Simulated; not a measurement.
## VO2 under changes of volume

One of the cells (12.979 Å³/atom); the others are scaled copies at fixed shape and fractional positions:

```
V O
1.0
     2.93298    0.00000    0.00000
     1.13605    7.27144    0.00000
     1.28528   -0.00142    7.30289
V O
4 8
Direct
  0.33290 0.81887 0.48142
  0.82639 0.51852 0.81947
  0.17361 0.48148 0.18053
  0.66710 0.18113 0.51858
  0.21481 0.63417 0.94617
  0.82400 0.94611 0.36633
  0.78519 0.36583 0.05383
  0.17600 0.05389 0.63367
  0.13002 0.29622 0.38050
  0.51860 0.62102 0.29371
  0.48140 0.37898 0.70629
  0.86998 0.70378 0.61950
```

The cell comes from a database or a generator and needn't be the stable form of this composition.

* Program: an electronic-structure code
* Functional: RPBE
* Dispersion: D4
* Potentials or basis: built-in PAW
* Cutoff: 420 eV (not typed: the program's choice for these potentials)
* k mesh: 9 × 4 × 4
* Occupations: fermi-dirac, width 0.05 eV
* Spin: collinear spin, ferromagnetic start
* Starting moments: [2.0, 2.0, 2.0, 2.0, 0.0, 0.0, 0.0, 0.0, 0.0, 0.0, 0.0, 0.0] μB

```csv
volume (Å³/atom),energy over the lowest point (meV/atom),pressure (GPa),largest force (eV/Å)
12.200,0.00,1.9,1.014
12.460,0.24,-2.0,0.828
12.719,6.39,-5.5,0.656
12.979,17.83,-8.6,0.629
13.239,33.98,-11.3,0.806
13.498,?,?,?
13.758,78.43,-15.9,1.197
```

Q: What does the run at 13.498 Å³/atom give?

A: Energy over the lowest point 54.33 meV/atom; pressure -13.8 GPa; largest force 1.002 eV/Å.

Worked out: A Birch-Murnaghan fit of order 3 (a polynomial in V^(-2/3)) to the other rows has its minimum at 12.32 Å³/atom with B0 = V·E''(V) = 184 GPa and B' = 4.4 at fixed shape and positions, which overstates the stiffness. It gives 54.29 meV/atom at 13.498 Å³/atom, against the run's 54.33, and -dE/dV = -13.8 GPa, against -13.8.

Energies are extrapolated to zero smearing.

Caveats: pairwise dispersion overbinds metals, which lowers pressure and volume; the PAW data sets come from PBE, with cores solved anew for the run's functional, which leaves a small shift of forces and pressure; forces of over 1 eV/Å show positions far from the minimum, so gaps and moduli don't describe the material at rest (some runs).

Timing: 7 timed runs behind this (RPBE+D4 single point; inputs of 12 atoms) took 63 to 78 s of wall time each (median 66 s), on 2 threads of AMD EPYC 7B13 (Zen 3). Launch command: `dft run input.yaml --threads 2 --pin off --max-ram 5120MiB --backend cpu --events-out ev --progress --plain --runs-dir out`. The hosts were shared, and the program was a development build.
